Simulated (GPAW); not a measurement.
# LaSb (Fm-3m) in GPAW: convergence with smearing width (eV)

Aim: find how far smearing width (eV) must go before the results for LaSb settle, at PBE. This setting moves, with any that are tied to it; all else stays.

Everything below comes from runs of GPAW 26.7.0. Logs are shortened: lines on timing, memory, paths and dates and some standing lists are left out, and cuts for length are marked. The log counts tension as positive stress, the text compression.

**1. The structure**

Symmetry: Fm-3m, No. 225, cubic system. The conventional cell has a = 6.490 Å, b = 6.490 Å, c = 6.490 Å, α = 90.00°, β = 90.00°, γ = 90.00°. La (site symmetry m-3m) is surrounded by 6 Sb at 3.25 Å. Around Sb (site symmetry m-3m) lie 6 La at 3.25 Å.

**2. With smearing width (eV) 0.5**

Input file run.py:

```python
from ase.dft.bandgap import bandgap
from ase.io import read, write
from ase.units import GPa
from gpaw import GPAW, PW

atoms = read('LaSb.xyz')

calc = GPAW(mode=PW(800),
            xc='PBE',
            kpts={'size': (6, 6, 6), 'gamma': True},
            occupations={'name': 'methfessel-paxton', 'order': 0, 'width': 0.5},
            nbands=27,
            convergence={'density': 1e-05, 'energy': 1e-05},
            maxiter=100,
            txt='gpaw.txt')
atoms.calc = calc
energy = atoms.get_potential_energy()
forces = atoms.get_forces()
stress = atoms.get_stress()
calc.write('gs.gpw')
write('result.traj', atoms)
print(f'Energy: {energy:.6f} eV')
print('Forces (eV/A):')
print(forces.round(4))
print('Stress (GPa):', (stress / GPa).round(3))
print('Fermi level:', round(calc.get_fermi_level(), 4), 'eV')
print(f'Gap: {bandgap(calc)[0]:.4f} eV, direct: {bandgap(calc, direct=True)[0]:.4f} eV')
```

Input file LaSb.xyz:

```xyz
2
Lattice="0.0000000000 3.2450000000 3.2450000000 3.2450000000 0.0000000000 3.2450000000 3.2450000000 3.2450000000 0.0000000000" Properties=species:S:1:pos:R:3 pbc="T T T"
La     0.0000000000      0.0000000000      0.0000000000
Sb     3.2450000000      3.2450000000      3.2450000000
```

Potentials or basis: GPAW PAW data sets (gpaw-data 1.2.1), pw.

Launch:

```console
> OMP_NUM_THREADS=1 python run.py
```

gpaw.txt:

```text
__  _  _
 | _ |_)|_||  |
 |__||  | ||/\| - 26.7.0

Input parameters:
  mode=PW(ecut=800.0),
  convergence={'density': 1e-05, 'energy': 1e-05},
  kpts=MonkhorstPack(size=(6, 6, 6), gamma=True),
  maxiter=100,
  nbands=27,
  occupations=Occupations(name='methfessel-paxton', order=0, width=0.5),
  xc=XC(name='PBE')

Diagonalizing LCAO Hamiltonian
Converting LCAO to pw mode

                 Sb

       La

Atoms  # Å, Bohr magnetons
|   | symbol |        x |        y |        z |    initial magnetic moments |
|---|--------|----------|----------|----------|-----------------------------|
| 0 |     La | 0.000000 | 0.000000 | 0.000000 | ( 0.0000,  0.0000,  0.0000) |
| 1 |     Sb | 3.245000 | 3.245000 | 3.245000 | ( 0.0000,  0.0000,  0.0000) |

Unit cell  # Å
| periodic |        x |        y |        z |  lengths |    angles |
|----------|----------|----------|----------|----------|-----------|
|      yes | 0.000000 | 3.245000 | 3.245000 | 4.589123 | 60.000000 |
|      yes | 3.245000 | 0.000000 | 3.245000 | 4.589123 | 60.000000 |
|      yes | 3.245000 | 3.245000 | 0.000000 | 4.589123 | 60.000000 |

Number of symmetries: 48
Symmetry operations  # r_c * U_cc + t_c -> r_c
|    | kind |            matrix            |
|----|------|------------------------------|
|  0 |  σ   |  1, 0, 0,  1, 0,-1,  1,-1, 0 |
|  1 |  C2  |  1, 0, 0,  1,-1, 0,  1, 0,-1 |
|  2 |  E   |  1, 0, 0,  0, 1, 0,  0, 0, 1 |
|  3 |  σ   |  1, 0, 0,  0, 0, 1,  0, 1, 0 |
|  4 |  C4  |  1, 0,-1,  1, 0, 0,  1,-1, 0 |
|  5 |  S6  |  1, 0,-1,  1,-1, 0,  1, 0, 0 |
|  6 |  σ   |  1, 0,-1,  0, 1,-1,  0, 0,-1 |
|  7 |  C3  |  1, 0,-1,  0, 0,-1,  0, 1,-1 |
|  8 |  S6  |  1,-1, 0,  1, 0, 0,  1, 0,-1 |
|  9 |  C4  |  1,-1, 0,  1, 0,-1,  1, 0, 0 |
| 10 |  C3  |  1,-1, 0,  0,-1, 1,  0,-1, 0 |
| 11 |  σ   |  1,-1, 0,  0,-1, 0,  0,-1, 1 |
| 12 |  σ   |  0, 1, 0,  1, 0, 0,  0, 0, 1 |
| 13 |  C4  |  0, 1, 0,  0, 1,-1, -1, 1, 0 |
| 14 |  C3  |  0, 1, 0,  0, 0, 1,  1, 0, 0 |
| 15 |  S6  |  0, 1, 0, -1, 1, 0,  0, 1,-1 |
| 16 |  C2  |  0, 1,-1,  1, 0,-1,  0, 0,-1 |
| 17 |  σ   |  0, 1,-1,  0, 1, 0, -1, 1, 0 |
[... 141 lines left out ...]
  Old densities: 10
  SVD Regularization: 0.005
  Good broyden scale: 1.0
  Trust region scale: 1.0
  Backstep threshold: 4.0
  History deletion threshold: 6.0
  Fourier metric: weight=20.0, sigma=0.015

occupation numbers:
  Methfessel-Paxton:
    width: 0.5000  # eV
    order: 0

poisson solver:
  ecut: 6400.0  # eV

xc functional:
  name: PBE with 2 nearest neighbor stencil

convergence criteria:
- Maximum integral of absolute [dens]ity change: 1e-05 electrons / valence electron
- Maximum [total energy] change in last 3 cyles: 1e-05 eV / valence electron
- Maximum integral of absolute [eigenst]ate change: 4e-08 eV^2 / valence electron
maximum number of iterations: 100

SCF iterations
|iter     | |      energy | eigst |  dens |
|---------|-|-------------|-------|-------|
|iter:   1| |  -11.804424 | +0.15 |       |
|iter:   2| |  -11.774311 | -2.51 | -1.32 |
|iter:   3| |  -11.678606 | -2.24 | -1.36 |
|iter:   4| |  -11.685197 | -3.25 | -1.96 |
|iter:   5| |  -11.686135 | -3.61 | -2.30 |
|iter:   6| |  -11.686429 | -4.91 | -2.99 |
|iter:   7| |  -11.686397 | -5.95 | -3.78 |
|iter:   8| |  -11.686400c| -7.27 | -4.46 |
|iter:   9| |  -11.686399c| -8.20c| -4.88 |
|iter:  10| |  -11.686399c| -8.87c| -5.91c|

Converged in 10 steps
Energy contributions relative to reference atoms: (reference = -407394.680969)

Energy contributions:
  Kinetic:          12.034787
  Coulomb:         -10.831885
  Zero:             -0.255659
  External:          0.000000
  Xc:              -12.603069
  Entropy:          -0.061145
  Spinorbit:         0.000000
  ----------------------------
  Free energy:     -11.716972
  Extrapolated:    -11.686399

dipole moment: (-41.528270, -41.528270, -41.528270)  # |e|*Ang

Fermi level: 7.640
Eigenvalues  # (at kpt = [0.000, 0.000, 0.000])
| band index |      eig [eV] | occ [0-2] |
|------------|---------------|-----------|
|          0 |       -24.973 |     2.000 |
|        ... |               |           |
|          2 |       -20.131 |     2.000 |
|          3 |       -20.109 |     2.000 |
|          4 |       -20.109 |     2.000 |
|          5 |       -20.109 |     2.000 |
|          6 |        -8.587 |     2.000 |
|          7 |        -8.587 |     2.000 |
[... 8 lines left out ...]
|         16 |         9.531 |     0.000 |
|         17 |         9.531 |     0.000 |
|        ... |               |           |
|         26 |        14.603 |     0.000 |

No gap
No difference between direct/indirect transitions

Forces  # eV/Ang
|        x |       y |       z |
|----------|---------|---------|
|  0.00000 | 0.00000 | 0.00000 |  # La   0
| -0.00000 | 0.00000 | 0.00000 |  # Sb   1

Stress tensor  # eV/Ang^3
|         x |         y |         z |
|-----------|-----------|-----------|
| -0.008749 | -0.000000 | -0.000000 |
| -0.000000 | -0.008749 |  0.000000 |
| -0.000000 |  0.000000 | -0.008749 |

# Writing to gs.gpw (mode='')
```

It took 35 s on 1 thread of Arm Neoverse V1, shared host; peak memory 0.22 GiB.

What came out:

```
Free energy            : -11.7170 eV
Pressure               : 1.4 GPa
Band gap on the k mesh : none (metal or under the smearing width)
```

**3. With smearing width (eV) 0.3**

run.py: that of step 2 with these lines changed.

```diff
@@ -10,3 +10,3 @@
             kpts={'size': (6, 6, 6), 'gamma': True},
-            occupations={'name': 'methfessel-paxton', 'order': 0, 'width': 0.5},
+            occupations={'name': 'methfessel-paxton', 'order': 0, 'width': 0.3},
             nbands=27,
```

LaSb.xyz is that of step 2.

Potentials or basis: GPAW PAW data sets (gpaw-data 1.2.1), pw.

Launch:

```console
> OMP_NUM_THREADS=1 python run.py
```

Wall time 35 s (1 thread of Arm Neoverse V1, shared host); peak memory 0.22 GiB.

What came out:

```yaml
Free_energy: -11.6994 eV
Pressure: 1.4 GPa
Band_gap_on_the_k_mesh: none (metal or under the smearing width)
```

**4. With smearing width (eV) 0.2**

run.py: that of step 3 with these lines changed.

```diff
@@ -10,3 +10,3 @@
             kpts={'size': (6, 6, 6), 'gamma': True},
-            occupations={'name': 'methfessel-paxton', 'order': 0, 'width': 0.3},
+            occupations={'name': 'methfessel-paxton', 'order': 0, 'width': 0.2},
             nbands=27,
```

LaSb.xyz is that of step 3.

Launch:

```console
> OMP_NUM_THREADS=1 python run.py
```

Run time: 35 s. Hardware: 1 thread of Arm Neoverse V1, shared host; peak memory 0.22 GiB.

The run converged. Its results:

* Free energy: -11.6942 eV
* Pressure: 1.5 GPa
* Band gap on the k mesh: none (metal or under the smearing width)

**5. With smearing width (eV) 0.15**

run.py: that of step 4 with these lines changed.

```diff
@@ -10,3 +10,3 @@
             kpts={'size': (6, 6, 6), 'gamma': True},
-            occupations={'name': 'methfessel-paxton', 'order': 0, 'width': 0.2},
+            occupations={'name': 'methfessel-paxton', 'order': 0, 'width': 0.15},
             nbands=27,
```

LaSb.xyz is that of step 4.

Launch:

```console
> OMP_NUM_THREADS=1 python run.py
```

It took 35 s on 1 thread of Arm Neoverse V1, shared host; peak memory 0.22 GiB.

It converged, with:

```yaml
Free_energy: -11.6924 eV
Pressure: 1.5 GPa
Band_gap_on_the_k_mesh: none (metal or under the smearing width)
```

**6. With smearing width (eV) 0.1**

run.py: that of step 5 with these lines changed.

```diff
@@ -10,3 +10,3 @@
             kpts={'size': (6, 6, 6), 'gamma': True},
-            occupations={'name': 'methfessel-paxton', 'order': 0, 'width': 0.15},
+            occupations={'name': 'methfessel-paxton', 'order': 0, 'width': 0.1},
             nbands=27,
```

LaSb.xyz is that of step 5.

Potentials or basis: GPAW PAW data sets (gpaw-data 1.2.1), pw.

Launch:

```console
> OMP_NUM_THREADS=1 python run.py
```

Wall time 36 s (1 thread of Arm Neoverse V1, shared host); peak memory 0.22 GiB.

The run converged. Its results:

```yaml
Free_energy: -11.6912 eV
Pressure: 1.5 GPa
Band_gap_on_the_k_mesh: none (metal or under the smearing width)
```

**7. With smearing width (eV) 0.05**

run.py: that of step 6 with these lines changed.

```diff
@@ -10,3 +10,3 @@
             kpts={'size': (6, 6, 6), 'gamma': True},
-            occupations={'name': 'methfessel-paxton', 'order': 0, 'width': 0.1},
+            occupations={'name': 'methfessel-paxton', 'order': 0, 'width': 0.05},
             nbands=27,
```

LaSb.xyz is that of step 6.

Launch:

```console
> OMP_NUM_THREADS=1 python run.py
```

It took 36 s on 1 thread of Arm Neoverse V1, shared host; peak memory 0.22 GiB.

Results (log left out):

| Item | Value |
| --- | --- |
| Free energy | -11.6908 eV |
| Pressure | 1.5 GPa |
| Band gap on the k mesh | none (metal or under the smearing width) |

**8. With smearing width (eV) 0.025**

run.py: that of step 7 with these lines changed.

```diff
@@ -10,3 +10,3 @@
             kpts={'size': (6, 6, 6), 'gamma': True},
-            occupations={'name': 'methfessel-paxton', 'order': 0, 'width': 0.05},
+            occupations={'name': 'methfessel-paxton', 'order': 0, 'width': 0.025},
             nbands=27,
```

LaSb.xyz is that of step 7.

Launch:

```console
> OMP_NUM_THREADS=1 python run.py
```

Wall time 35 s (1 thread of Arm Neoverse V1, shared host); peak memory 0.22 GiB.

The run converged. Its results:

| Item | Value |
| --- | --- |
| Free energy | -11.6908 eV |
| Pressure | 1.5 GPa |
| Band gap on the k mesh | none (metal or under the smearing width) |

**9. With smearing width (eV) 0.01**

run.py: that of step 8 with these lines changed.

```diff
@@ -10,3 +10,3 @@
             kpts={'size': (6, 6, 6), 'gamma': True},
-            occupations={'name': 'methfessel-paxton', 'order': 0, 'width': 0.025},
+            occupations={'name': 'methfessel-paxton', 'order': 0, 'width': 0.01},
             nbands=27,
```

LaSb.xyz is that of step 8.

Potentials or basis: GPAW PAW data sets (gpaw-data 1.2.1), pw.

Launch:

```console
> OMP_NUM_THREADS=1 python run.py
```

It took 35 s on 1 thread of Arm Neoverse V1, shared host; peak memory 0.22 GiB.

The run converged. Its results:

| Quantity | Value |
| --- | --- |
| Free energy | -11.6908 eV |
| Pressure | 1.5 GPa |
| Band gap on the k mesh | none (metal or under the smearing width) |

**10. Result**

```csv
smearing width (eV),"energy less the tightest run, at zero smearing (meV/atom)",pressure (GPa),SCF cycles,CPU time (s),peak memory (GiB)
0.5,2.22,1.40,10,35,0.22
0.3,0.28,1.43,10,35,0.22
0.2,0.43,1.46,10,35,0.22
0.15,0.38,1.49,10,35,0.22
0.1,0.21,1.52,10,35,0.22
0.05,0.01,1.54,10,36,0.22
0.025,0.00,1.55,10,35,0.22
0.01,0.00,1.55,10,35,0.22
```

Against the tightest run, the energy stays within 1 meV/atom from 0.3 on; the pressure stays within 0.1 GPa from 0.2 on. Narrower smearing needs a denser k mesh, so at a fixed mesh the narrowest width isn't the most accurate. The tightest run that finished is the yardstick and may itself not be fully converged.

Caveats: one-centre terms of the f shell are cut off.
